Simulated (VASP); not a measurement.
# AlRu: how does this run end? (self-consistent run)

AlRu, Pm (no. 6), 2 atoms in the cell. PBE; PAW potentials Ru_pv, Al (PBE set).

The atoms are moved at random off their ideal places.

INCAR:
```
  PREC = Accurate
  ENCUT = 520
  EDIFF = 1E-7
  ISMEAR = 1
  SIGMA = 0.1
  LREAL = False
  LASPH = True
  ALGO = Normal
  NELM = 100
  ISIF = 2
  LWAVE = False
  LCHARG = False
  NGX = 8
  NGY = 8
  NGZ = 8
```

KPOINTS:
```
k-points
0
Gamma
  8 8 8
```

POSCAR:
```
AlRu
1.0
    2.9916000000      0.0000000000      0.0000000000
    0.0000000000      2.9916000000      0.0000000000
    0.0000000000      0.0000000000      2.9916000000
Ru Al
1 1
Direct
    0.4994300000      0.4968530000      0.5075250000
    0.0071090000     -0.0030930000     -0.0053690000
```

Commands:
```
cat potpaw_PBE.64/Ru_pv/POTCAR potpaw_PBE.64/Al/POTCAR > POTCAR
mpirun -np 1 vasp_std > vasp.out
```

## Answer

The run ends normally, but its results are wrong: energy lower by 455.4 meV/atom; pressure 12.28 in place of 3.01 GPa; forces off by up to 0.3615 eV/Å.

Cause: FFT grid far too small.

Changes that mend it:
```
- NGX = 8
- NGY = 8
- NGZ = 8
```

The working inputs serve as the yardstick here. Their own meshes and cutoffs needn't be converged.

Wall time of the runs with 2 atoms in the input: PBE single point (2 runs), 11 to 66 s each; PBE relaxation, 8.7 min. They ran on one MPI rank of Intel Xeon Platinum 8259CL (Skylake/Cascade Lake). Each time covers all that its run computed. The hosts were shared with other jobs.
